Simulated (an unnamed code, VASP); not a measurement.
**One calculation of TiS, two programs**

```
CELL_PARAMETERS angstrom
3.22301 0.00000 0.00000
-1.61151 2.79121 0.00000
0.00000 0.00000 3.17358
ATOMIC_POSITIONS crystal
Ti 0.66667 0.33333 0.00000
S 0.00000 0.00000 0.50000
```

Change from the starting cell: volume scaled by 0.96.

Alike in both runs: task single point; functional PBE; k mesh 9 × 9 × 8; occupations fermi-dirac, width 0.05 eV; no spin polarisation.

|  | VASP | unnamed code |
| --- | --- | --- |
| version | VASP 6.6.1 | unnamed code |
| potentials or method | VASP PAW PBE potentials, release 64 (Ti_sv, S) | unnamed-code PAW |
| plane-wave cutoff (eV) | 520 | 420 |
| valence electrons in the cell | 18 | 18 |

VASP gave:

```
gap on the k mesh at the Fermi level (eV)       : none
pressure (GPa)                                  : 6.7
largest component of the traceless stress (GPa) : 0.91
```

Problem. What did the unnamed code give for the same quantities?

Solution. gap on the k mesh at the Fermi level (eV): none; pressure (GPa): 6.6; largest component of the traceless stress (GPa): 0.85.

A gap of «none» marks a metal or a gap that the smearing closes. With one functional, cell and mesh, what is left measures potentials, basis and numerics.

Cost of the runs:

|  | VASP | unnamed code |
| --- | --- | --- |
| wall time | not given | 1.5 s |
| run on | 1 core | 1 thread |
| processor | Intel Xeon Platinum 8488C (Sapphire Rapids) | Intel Xeon at 2.3 GHz |
| launch command | `mpirun -np 1 vasp_std > vasp.out` | `dft run input.yaml --threads 1 --pin off --max-ram 3584MiB --backend cpu --events-out ev --progress --plain --runs-dir out` |

Each time is that of a single run on a shared host, so it is rough. A time includes anything else that the run computed. The unnamed code was a development build.
